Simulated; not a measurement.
# Al2O3 (Cmc2_1): notebook

The runs below take Al2O3 through relaxation of cell and atoms, single point, with RPBE, r2SCAN+D3(BJ), PBE.

Program: an electronic-structure code. These are calculated values, not measurements. Logs are shortened: lines on timing, memory, paths and dates and some standing lists are left out, and cuts for length are marked.

**1. The crystal as given**

Symmetry: Cmc2_1, No. 36, orthorhombic system. Conventional cell: a = 9.671 Å, b = 5.504 Å, c = 4.925 Å, α = 90.00°, β = 90.00°, γ = 90.00°. Around Al (site symmetry 1) lie 4 O at 1.68 to 1.80 Å. O (site symmetry m) is surrounded by 2 Al at 1.68 Å. O (site symmetry 1) has 3 Al at 1.78 to 1.80 Å as nearest neighbours.

Measurements of this composition are mostly on another form, of space group No. 167.

**2. Relaxation of cell and atoms, RPBE**

The input, input.yaml:

```yaml
crystal:
  lattice:
    - [4.83555843, -2.75216853, 0.0]
    - [4.83555843, 2.75216853, 0.0]
    - [0.0, 0.0, 4.92453293]
  atoms:
    - { symbol: Al, position: [0.00767102, 0.32863678, 0.93177223] }
    - { symbol: Al, position: [0.67136322, 0.99232898, 0.93177223] }
    - { symbol: Al, position: [0.32863678, 0.00767102, 0.43177223] }
    - { symbol: Al, position: [0.99232898, 0.67136322, 0.43177223] }
    - { symbol: O, position: [0.21910179, 0.78089821, 0.4891512] }
    - { symbol: O, position: [0.10106287, 0.34116399, 0.58752217] }
    - { symbol: O, position: [0.65883601, 0.89893713, 0.58752217] }
    - { symbol: O, position: [0.34116399, 0.10106287, 0.08752217] }
    - { symbol: O, position: [0.89893713, 0.65883601, 0.08752217] }
    - { symbol: O, position: [0.78089821, 0.21910179, 0.9891512] }
hamiltonian:
  xc: rpbe
  pseudopotentials: { kind: paw }
kpoints:
  mp_grid: { grid: [6, 6, 6] }
scf:
  occupations: { method: fermi_dirac, width: 0.05 }
output:
  forces: true
  stress: true
  eigenvalues: true
relax:
  f_tol: 0.01
  max_steps: 40
  cell: { stress_tol: 0.05 }
```

Potentials or basis: built-in PAW.

Launch:

```bash
$ dft run input.yaml --threads 4 --pin off --max-ram 11264MiB --backend cpu --events-out ev --progress --plain --runs-dir out
```

The program printed:

```text
Warning: RAYON_NUM_THREADS=4 ignored (pool sized by the plan → 4); use --threads N
Engine: dft, aarch64-unknown-linux-gnu
Pseudopotentials: kind: paw
Pseudopotential: Al, paw, valence charge 3, recommended cutoff 420 eV (normal), Al.paw
Pseudopotential: O, paw, valence charge 6, recommended cutoff 420 eV (normal), O.paw
Functional definition: RPBE
  parameter kappa = 0.804
  parameter beta = 0.06672455060314922
  exchange = rpbe_x(kappa = kappa, mu = beta*pi^2/3)
  correlation = pbe_c(beta = beta)
Crystal: 10 atoms, lattice volume = 131.074 Å³
Basis set: ecut = 420 eV, 2557 PW (Γ), exchange–correlation on 80×80×72 points (8 copies of the dense FFT grid, shifted against one another)
Bands: 34, of which v1, the nominal top of the filled ones, is band 24 counted from 1 (23 counted from 0)
Symmetry: 4 space group operations
Space group: Cmc21 (ITA 36), of the structure as read, at distance tolerance 5.1e-5 Å
k-points: 52 of 216 (time reversal used)
Non-local potential: Al, projectors of the file, l = 0: 2, l = 1: 2, l = 2: 1
Non-local potential: O, projectors of the file, l = 0: 2, l = 1: 2, l = 2: 1
PAW form: soft (Blöchl's): semilocal exchange-correlation on the pseudo side does not see the compensation charge
PAW frozen core: Al, regenerated for the run's functional, and the local potential with it (the file was generated under x = pbe(κ = 0.804, μ = 0.2195149727645171), c = pbe(β = 0.06672455060314922))
PAW frozen core: O, regenerated for the run's functional, and the local potential with it (the file was generated under x = pbe(κ = 0.804, μ = 0.2195149727645171), c = pbe(β = 0.06672455060314922))
PAW one-centre angular grid: Al, 110 points (default); XC on 64 Gauss nodes
PAW one-centre angular grid: O, 110 points (default); XC on 64 Gauss nodes
Initial density: superposition of atomic densities (neutral atoms: chi_scale 0, normalization atom), corrected by the library's trained network
Initial wavefunctions: pseudopotential atomic-orbital guess
Functional: x = rpbe, c = pbe(β = 0.06672455060314922)
SCF iter   1: F=—  HF=-5591.220613 eV  |F-HF|=—  |Δ(HF+E_count)|=         —  Δρ=4.38e-3  dr2=2.58e-2  ethr=1.77e-3  ⟨swp⟩=6.7  Hψ=9143  notcnv=0  defer=38
preconditioner: auto → Resta (q_TF=auto, 2.308 Å⁻¹)  ε∞=3.0  [insulator: Δε(μ)=4.592 eV  Ē_g=15.798 eV  σ=0.050 eV  W_gap=1.00  n_scr=26 (ndim 8)  ℏωp=22.5 eV  f_vac=0.123  D(μ)=0.00/eV (n_scr^D=0)  ε∞_Penn≈3.0]
SCF iter   2: F=—  HF=-5591.216304 eV  |F-HF|=—  |Δ(HF+E_count)|=   4.31e-3  Δρ=2.13e-3  dr2=2.13e-3  ethr=5.37e-5  ⟨swp⟩=2.6  Hψ=3508  notcnv=0  defer=145
SCF iter   3: F=—  HF=-5591.216785 eV  |F-HF|=—  |Δ(HF+E_count)|=   4.81e-4  Δρ=9.47e-4  dr2=7.31e-4  ethr=4.43e-6  ⟨swp⟩=2.9  Hψ=2611  notcnv=0  defer=145
SCF iter   4: F=—  HF=-5591.217152 eV  |F-HF|=—  |Δ(HF+E_count)|=   3.67e-4  Δρ=1.93e-4  dr2=3.59e-5  ethr=1.52e-6  ⟨swp⟩=2.4  Hψ=2717  notcnv=0  defer=145
SCF iter   5: F=—  HF=-5591.217231 eV  |F-HF|=—  |Δ(HF+E_count)|=   7.86e-5  Δρ=6.73e-5  dr2=4.36e-6  ethr=7.49e-8  ⟨swp⟩=2.1  Hψ=2666  notcnv=0  defer=145
SCF iter   6: F=—  HF=-5591.217240 eV  |F-HF|=—  |Δ(HF+E_count)|=   9.38e-6  Δρ=1.74e-5  dr2=3.45e-7  ethr=9.08e-9  ⟨swp⟩=2.0  Hψ=2607  notcnv=0  defer=145
SCF iter   7: F=-5591.217241 eV  HF=-5591.217241 eV  |F-HF|=2.32e-8  |Δ(HF+E_count)|=   9.43e-7  Δρ=2.82e-6  dr2=1.19e-8  ethr=2.08e-10  ⟨swp⟩=11.1  Hψ=8703  notcnv=0
SCF 1 converged in 7 iterations: F = -5591.217241 eV  dr2 = 1.19e-8
relax step   1: F+E_penalty+E_count = -5591.21724114 eV  Δ(F+E_penalty+E_count) = +0.000e0 eV  max|allowed force component| = 2.448e-1 eV/Å  Δτ_max = 0.0000 Å  P = +7.872 GPa  Ω = 131.074 Å³  (7 SCF iters, dr2 threshold 1.00e-7 eV, accepted)
Crystal: 10 atoms, lattice volume = 134.350 Å³
Basis set: ecut = 420 eV, 2661 PW (Γ), exchange–correlation on 80×80×72 points (8 copies of the dense FFT grid, shifted against one another)
Initial density: handed on by an earlier stage of this run
Initial wavefunctions: those handed on with the density
iter 1 solved again at ethr=5.99e-5 eV; its pass at ethr=3.10e-3 eV (dr2=2.87e-2 eV) is discarded
SCF iter   1: F=—  HF=-5591.329199 eV  |F-HF|=—  |Δ(HF+E_count)|=         —  Δρ=4.64e-3  dr2=2.80e-2  ethr=5.99e-5  ⟨swp⟩=2.3  Hψ=8113  notcnv=0
preconditioner: auto → Resta (q_TF=auto, 2.298 Å⁻¹)  ε∞=3.0  [insulator: Δε(μ)=4.359 eV  Ē_g=15.550 eV  σ=0.050 eV  W_gap=1.00  n_scr=26 (ndim 8)  ℏωp=22.2 eV  f_vac=0.138  D(μ)=0.00/eV (n_scr^D=0)  ε∞_Penn≈3.0]
SCF iter   2: F=—  HF=-5591.321689 eV  |F-HF|=—  |Δ(HF+E_count)|=   7.51e-3  Δρ=1.47e-3  dr2=1.98e-3  ethr=5.84e-5  ⟨swp⟩=2.0  Hψ=3224  notcnv=0
SCF iter   3: F=—  HF=-5591.321606 eV  |F-HF|=—  |Δ(HF+E_count)|=   8.26e-5  Δρ=7.29e-4  dr2=7.71e-4  ethr=4.12e-6  ⟨swp⟩=1.0  Hψ=1768  notcnv=0
SCF iter   4: F=—  HF=-5591.321828 eV  |F-HF|=—  |Δ(HF+E_count)|=   2.22e-4  Δρ=2.06e-4  dr2=5.75e-5  ethr=1.61e-6  ⟨swp⟩=2.6  Hψ=2809  notcnv=0
SCF iter   5: F=—  HF=-5591.321841 eV  |F-HF|=—  |Δ(HF+E_count)|=   1.22e-5  Δρ=1.12e-4  dr2=1.55e-5  ethr=1.20e-7  ⟨swp⟩=2.0  Hψ=2720  notcnv=0
SCF iter   6: F=—  HF=-5591.321846 eV  |F-HF|=—  |Δ(HF+E_count)|=   5.20e-6  Δρ=3.38e-5  dr2=1.60e-6  ethr=3.23e-8  ⟨swp⟩=2.7  Hψ=2705  notcnv=0
SCF iter   7: F=-5591.321847 eV  HF=-5591.321847 eV  |F-HF|=3.58e-8  |Δ(HF+E_count)|=   1.13e-6  Δρ=6.69e-6  dr2=6.70e-8  ethr=2.08e-9  ⟨swp⟩=7.3  Hψ=8516  notcnv=0
SCF 2 converged in 7 iterations: F = -5591.321847 eV  dr2 = 6.70e-8
[... 68 lines left out ...]
SCF iter   2: F=—  HF=-5591.386721 eV  |F-HF|=—  |Δ(HF+E_count)|=   1.03e-4  Δρ=4.93e-5  dr2=4.26e-6  ethr=3.70e-8  ⟨swp⟩=2.1  Hψ=2713  notcnv=0
SCF iter   3: F=—  HF=-5591.386719 eV  |F-HF|=—  |Δ(HF+E_count)|=   1.68e-6  Δρ=2.33e-5  dr2=7.23e-7  ethr=8.87e-9  ⟨swp⟩=2.2  Hψ=2420  notcnv=0
SCF iter   4: F=—  HF=-5591.386719 eV  |F-HF|=—  |Δ(HF+E_count)|=   7.03e-8  Δρ=6.18e-6  dr2=4.56e-8  ethr=1.51e-9  ⟨swp⟩=2.0  Hψ=2696  notcnv=0
SCF iter   5: F=—  HF=-5591.386719 eV  |F-HF|=—  |Δ(HF+E_count)|=   3.71e-8  Δρ=3.59e-6  dr2=1.34e-8  ethr=1.63e-11  ⟨swp⟩=6.8  Hψ=7260  notcnv=0
SCF iter   6: F=-5591.386719 eV  HF=-5591.386719 eV  |F-HF|=1.41e-9  |Δ(HF+E_count)|=   2.49e-9  Δρ=8.70e-7  dr2=8.79e-10  ethr=1.63e-11  ⟨swp⟩=4.2  Hψ=5682  notcnv=0
SCF 8 converged in 6 iterations: F = -5591.386719 eV  dr2 = 8.79e-10
relax step   8: F+E_penalty+E_count = -5591.38671911 eV  Δ(F+E_penalty+E_count) = +1.322e-4 eV  max|allowed force component| = 1.905e-3 eV/Å  Δτ_max = 0.0015 Å  P = -0.001 GPa  Ω = 138.898 Å³  energy of the carried Pulay correction = -1.819e-3 eV  (6 SCF iters, dr2 threshold 7.80e-9 eV, accepted)
iter 1 solved again at ethr=2.40e-7 eV; its pass at ethr=3.10e-3 eV (dr2=1.15e-4 eV) is discarded
SCF iter   1: F=—  HF=-5591.388228 eV  |F-HF|=—  |Δ(HF+E_count)|=         —  Δρ=6.35e-5  dr2=3.46e-7  ethr=2.40e-7  ⟨swp⟩=3.0  Hψ=13948  notcnv=0
SCF iter   2: F=—  HF=-5591.388575 eV  |F-HF|=—  |Δ(HF+E_count)|=   3.46e-4  Δρ=3.15e-5  dr2=9.46e-8  ethr=7.21e-10  ⟨swp⟩=2.3  Hψ=3091  notcnv=0
SCF iter   3: F=—  HF=-5591.388650 eV  |F-HF|=—  |Δ(HF+E_count)|=   7.48e-5  Δρ=1.08e-5  dr2=1.06e-8  ethr=1.97e-10  ⟨swp⟩=2.0  Hψ=2800  notcnv=0
SCF iter   4: F=—  HF=-5591.388659 eV  |F-HF|=—  |Δ(HF+E_count)|=   9.03e-6  Δρ=8.47e-7  dr2=5.74e-10  ethr=2.20e-11  ⟨swp⟩=2.0  Hψ=3016  notcnv=0
SCF iter   5: F=-5591.388659 eV  HF=-5591.388659 eV  |F-HF|=1.52e-9  |Δ(HF+E_count)|=  5.62e-10  Δρ=2.95e-7  dr2=5.68e-11  ethr=1.00e-12  ⟨swp⟩=6.7  Hψ=6945  notcnv=0
SCF 9 converged in 5 iterations: F = -5591.388659 eV  dr2 = 5.68e-11
relax step   9: F+E_penalty+E_count = -5591.38865876 eV  Δ(F+E_penalty+E_count) = -1.940e-3 eV  max|allowed force component| = 1.900e-3 eV/Å  Δτ_max = 0.0000 Å  P = +0.009 GPa  Ω = 138.898 Å³  stress off target by 1.76e-2 GPa  SCF on the basis re-selected at this cell (its energy is not comparable with the rows above)  (5 SCF iters)
basis re-selected at this cell: Δ(F+E_penalty+E_count) = -1.940e-3 eV, ΔP = +0.011 GPa vs the last step (what re-selecting the basis moved, of the pressure what is left beyond the Pulay correction that the steps carried, after the strain that the cell walked since its last selection, with what the two solves' SCF thresholds leave and, on support functions, any second-order correction that the steps lacked; it is no measure of the basis error at this ecutwfc). This SCF's stress stands 1.76e-2 GPa from its target on what of the cell is left free (relax.cell.stress_tol is 5.00e-2 GPa) and its largest allowed force component is 1.90e-3 eV/Å (relax.f_tol is 1.00e-2 eV/Å): within both
SCF converged after 5 iterations
Free energy (F): -5591.388659 eV
Harris-Foulkes:  -5591.388659 eV  (|F-HF|=1.52e-9)
Internal energy: -5591.388659 eV  (E = F + TS)
E sigma→0 (E₀):  -5591.388659 eV
Fermi energy:    4.629415 eV
--- Per-component energies (eV) ---
  E_band       = -185.124099
  E_kinetic    = 1166.331751
  E_local      = -3011.472655  (includes V_loc(G=0)·N_el)
  E_nonlocal   = 319.901524
  E_hartree    = 1128.306936
  E_xc         = -609.554894
  E_vxc        = -687.524762  (∫ρ·V_xc dr)
  E_paw        = -2841.030498  (= ΣΔE_a)
  E_vpaw       = -228.988901  (= ΣTr[D̂ρ^β])
  E_aug_tail   = 0.015087  (compensation charges beyond the density's cutoff)
  E_ewald      = -1743.691456
  E_core_change = -0.194453  (= ΣΔE_core)
  E_smearing   = -0.000000  (= −TS)
  E_closure    = 0.000000  (closes the sum)
  Σ components = -5591.388659   (vs F -5591.388659, Δ=0.00e0)
--- Forces (eV/Å), atoms counted from 1 ---
  atom   1  Al    -0.00190042    -0.00113970     0.00142693
  atom   2  Al     0.00190042    -0.00113970     0.00142693
  atom   3  Al    -0.00190042     0.00113970     0.00142693
  atom   4  Al     0.00190042     0.00113970     0.00142693
  atom   5  O      0.00000000    -0.00089118    -0.00010914
  atom   6  O      0.00110163    -0.00085484    -0.00136730
  atom   7  O     -0.00110163    -0.00085484    -0.00136730
  atom   8  O      0.00110163     0.00085484    -0.00136730
  atom   9  O     -0.00110163     0.00085484    -0.00136730
  atom  10  O     -0.00000000     0.00089118    -0.00010914
  max |Σ_I F_I| component: 2.02e-5 eV/Å
--- Stress (GPa, compression-positive) ---
       -0.005591       0.000000      -0.000000
        0.000000       0.017608       0.000000
       -0.000000       0.000000       0.016375
  P = ⅓ Tr σ = 0.0095 GPa (0.095 kbar)
--- Band table (eV; the first three rows and the last of 52) ---
  k-point 0: bands = ["-16.0006", "-15.0048", "-14.9861", "-14.8818", "-13.3859", "-13.3641", "-3.4229", "-3.2526", "-3.2199", "-1.9026", "-1.6284", "-1.4029", "-0.5594", "-0.5378", "-0.4348", "-0.0295", "0.7829", "0.7946", "0.9730", "1.0453", "1.6589", "2.0042", "2.4236", "2.4265", "6.6303", "10.9708", "11.1931", "11.4387", "11.7885", "11.7964", "12.3036", "12.3811", "12.7988", "12.8171"]
  k-point 1: bands = ["-15.9416", "-15.0657", "-14.9945", "-14.8879", "-13.3825", "-13.3624", "-3.3899", "-3.3823", "-3.2233", "-1.8070", "-1.3703", "-1.3701", "-0.6047", "-0.5283", "-0.4365", "-0.2371", "0.7937", "0.8086", "0.9130", "0.9364", "1.7524", "1.9985", "2.4014", "2.4024", "7.0034", "10.7588", "11.0943", "11.2558", "11.5350", "11.8698", "11.9789", "12.2679", "12.7668", "13.0402"]
  k-point 2: bands = ["-15.7750", "-15.2724", "-14.9678", "-14.9062", "-13.3741", "-13.3613", "-3.6347", "-3.6079", "-2.6683", "-1.5728", "-1.3458", "-1.0493", "-0.7925", "-0.7663", "-0.6156", "-0.2692", "0.7927", "0.8114", "0.8137", "0.8537", "1.9297", "2.0228", "2.3408", "2.3520", "7.8988", "10.0226", "10.5636", "10.8132", "11.3827", "11.8078", "11.9265", "12.6503", "12.6804", "13.2461"]
  k-point 51: bands = ["-15.4828", "-15.4828", "-14.9498", "-14.9498", "-13.4397", "-13.4397", "-3.3611", "-3.3611", "-2.1931", "-2.1931", "-1.0030", "-1.0030", "-0.7074", "-0.7074", "-0.5089", "-0.5089", "0.1921", "0.1921", "1.1301", "1.1301", "1.7630", "1.7630", "2.2481", "2.2481", "9.9112", "9.9112", "10.4945", "10.4945", "10.8486", "10.8486", "12.2166", "12.2166", "13.3060", "13.3060"]
--- Relaxed structure (7 steps of the walk, 7 accepted, 2 SCFs on fresh bases) ---
  F+E_penalty+E_count = -5591.38865876 eV   max|allowed force component| = 1.900e-3 eV/Å   (the final SCF, on the basis selected at the relaxed cell)
  cell:  # Å, volume = 138.8983 Å³
    - [4.8995199023198035, -2.8146763313613077, 0.0]
    - [4.8995199023198035, 2.8146763313613077, 0.0]
    - [0.0, 0.0, 5.0359909421848945]
  atoms:
    - { symbol: Al, position: [0.009737394375115782, 0.3275654362222935, 0.9322566050255338] }
    - { symbol: Al, position: [0.6724345637777065, 0.9902626056248842, 0.9322566050255338] }
    - { symbol: Al, position: [0.3275654362222935, 0.009737394375115782, 0.4322566050255336] }
    - { symbol: Al, position: [0.9902626056248842, 0.6724345637777065, 0.4322566050255336] }
    - { symbol: O, position: [0.21504454364673864, 0.7849554563532614, 0.4834914631490902] }
    - { symbol: O, position: [0.10377173741478445, 0.34207762166241157, 0.5898676633999212] }
    - { symbol: O, position: [0.6579223783375887, 0.8962282625852158, 0.5898676633999212] }
    - { symbol: O, position: [0.34207762166241157, 0.10377173741478445, 0.0898676633999212] }
    - { symbol: O, position: [0.8962282625852158, 0.6579223783375887, 0.0898676633999212] }
    - { symbol: O, position: [0.7849554563532614, 0.21504454364673864, 0.98349146314909] }
```

It took 47 s on 4 threads of Arm Neoverse V2, shared host; peak memory 0.53 GiB.

Results:

```
Free energy                            : -5591.3887 eV
Relaxed volume                         : 13.89 Å³/atom
Relaxed cell                           : a = 5.650 Å, b = 5.650 Å, c = 5.036 Å, α = 90.00°, β = 90.00°, γ = 59.75°
Space group after relaxing (to 0.05 Å) : Cmc2_1 (No. 36)
Energy gained by relaxing              : 17.1 meV/atom
Ionic steps                            : 9
Pressure after relaxing                : 0.0 GPa
Band gap on the k mesh                 : 4.20 eV, direct
```

Forces on the atoms (eV/Å):
```
Al  -0.002 -0.001  0.001
Al   0.002 -0.001  0.001
Al  -0.002  0.001  0.001
Al   0.002  0.001  0.001
O    0.000 -0.001  0.000
O    0.001 -0.001 -0.001
O   -0.001 -0.001 -0.001
O    0.001  0.001 -0.001
O   -0.001  0.001 -0.001
O    0.000  0.001  0.000
```

Step by step:
```tsv
step	energy change (eV)	largest force (eV/Å)	volume (Å³)
1	0.0000	0.2904	131.07
2	-0.1046	0.1426	134.35
3	-0.1412	0.0359	138.06
4	-0.1411	0.0221	138.18
5	-0.1412	0.0068	138.27
6	-0.1705	0.0068	138.27
7	-0.1696	0.0058	138.85
8	-0.1695	0.0026	138.90
9	-0.1714	0.0026	138.90
```

Final structure:
```yaml
crystal:
  lattice:
    - [4.89952, -2.81468, 0.00000]
    - [4.89952, 2.81468, 0.00000]
    - [0.00000, 0.00000, 5.03599]
  atoms:
    - { symbol: Al, position: [0.00974, 0.32757, 0.93226] }
    - { symbol: Al, position: [0.67243, 0.99026, 0.93226] }
    - { symbol: Al, position: [0.32757, 0.00974, 0.43226] }
    - { symbol: Al, position: [0.99026, 0.67243, 0.43226] }
    - { symbol: O, position: [0.21504, 0.78496, 0.48349] }
    - { symbol: O, position: [0.10377, 0.34208, 0.58987] }
    - { symbol: O, position: [0.65792, 0.89623, 0.58987] }
    - { symbol: O, position: [0.34208, 0.10377, 0.08987] }
    - { symbol: O, position: [0.89623, 0.65792, 0.08987] }
    - { symbol: O, position: [0.78496, 0.21504, 0.98349] }
```

Caveat: the plane-wave basis is chosen anew once the cell has moved, so the energies of steps on either side of that aren't comparable; the pressure holds a Pulay correction of +0.5 GPa for the finite cutoff; the PAW data sets come from PBE, with cores solved anew for the run's functional, which leaves a small shift of forces and pressure.

**3. Relaxation of cell and atoms, r2SCAN+D3(BJ)**

Changes to input.yaml since step 2:

```diff
@@ -17,4 +17,5 @@
 hamiltonian:
-  xc: rpbe
+  xc: r2scan
   pseudopotentials: { kind: paw }
+  dispersion: d3bj
 kpoints:
```

Potentials or basis: built-in PAW.

Launch:

```bash
$ dft run input.yaml --threads 4 --pin off --max-ram 11264MiB --backend cpu --events-out ev --progress --plain --runs-dir out
```

Wall time 60 s (4 threads of Arm Neoverse V2, shared host); peak memory 0.81 GiB.

Results (log left out):

```yaml
Free_energy: -5590.3741 eV
Relaxed_volume: 12.99 Å³/atom
Relaxed_cell: a = 5.551 Å, b = 5.551 Å, c = 4.910 Å, α = 90.00°, β = 90.00°, γ = 59.20°
Space_group_after_relaxing_to_0.05_Å: Cmc2_1 (No. 36)
Energy_gained_by_relaxing: 0.3 meV/atom
Ionic_steps: 7
Pressure_after_relaxing: 0.0 GPa
Band_gap_on_the_k_mesh: 5.03 eV, direct
```

The path:
```tsv
step	energy change (eV)	largest force (eV/Å)	volume (Å³)
1	0.0000	0.0738	131.07
2	-0.0017	0.0377	130.71
3	-0.0030	0.0305	130.13
4	-0.0032	0.0238	130.05
5	-0.0034	0.0110	129.97
6	-0.0034	0.0012	129.95
7	-0.0030	0.0013	129.95
```

Final structure:
```
CELL_PARAMETERS angstrom
4.82609 -2.74178 0.00000
4.82609 2.74178 0.00000
0.00000 0.00000 4.91038
ATOMIC_POSITIONS crystal
Al 0.00556 0.32946 0.93134
Al 0.67054 0.99444 0.93134
Al 0.32946 0.00556 0.43134
Al 0.99444 0.67054 0.43134
O 0.22383 0.77617 0.49268
O 0.09923 0.34005 0.58619
O 0.65995 0.90077 0.58619
O 0.34005 0.09923 0.08619
O 0.90077 0.65995 0.08619
O 0.77617 0.22383 0.99268
```

Levels at points of the mesh, in eV from the valence-band top:
```tsv
k point	band 20	band 21	band 22	band 23	band 24	band 25	band 26	band 27	band 28	band 29
(0.00, 0.00, 0.00)	-1.43	-0.85	-0.47	-0.07	0.00	5.03	9.49	9.80	10.06	10.07
(0.00, 0.00, -0.50)	-1.63	-0.45	-0.45	-0.14	-0.14	7.51	7.51	9.19	9.19	9.95
(0.00, -0.50, 0.00)	-1.68	-0.66	-0.43	-0.25	-0.22	7.33	7.69	9.64	9.96	10.31
(0.00, -0.50, -0.50)	-1.97	-0.47	-0.47	-0.12	-0.12	8.51	8.51	9.05	9.05	9.33
(-0.50, -0.50, 0.00)	-1.16	-0.92	-0.63	-0.22	-0.21	7.04	7.83	9.56	9.73	9.98
(-0.50, -0.50, -0.50)	-1.36	-0.71	-0.71	-0.26	-0.26	8.59	8.59	8.85	8.85	9.49
```

Caveat: the plane-wave basis is chosen anew once the cell has moved, so the energies of steps on either side of that aren't comparable; the PAW data sets come from PBE, with cores solved anew for the run's functional, which leaves a small shift of forces and pressure; the dispersion damping was fitted for another functional or another form of the correction.

[end of part 1 of 2]
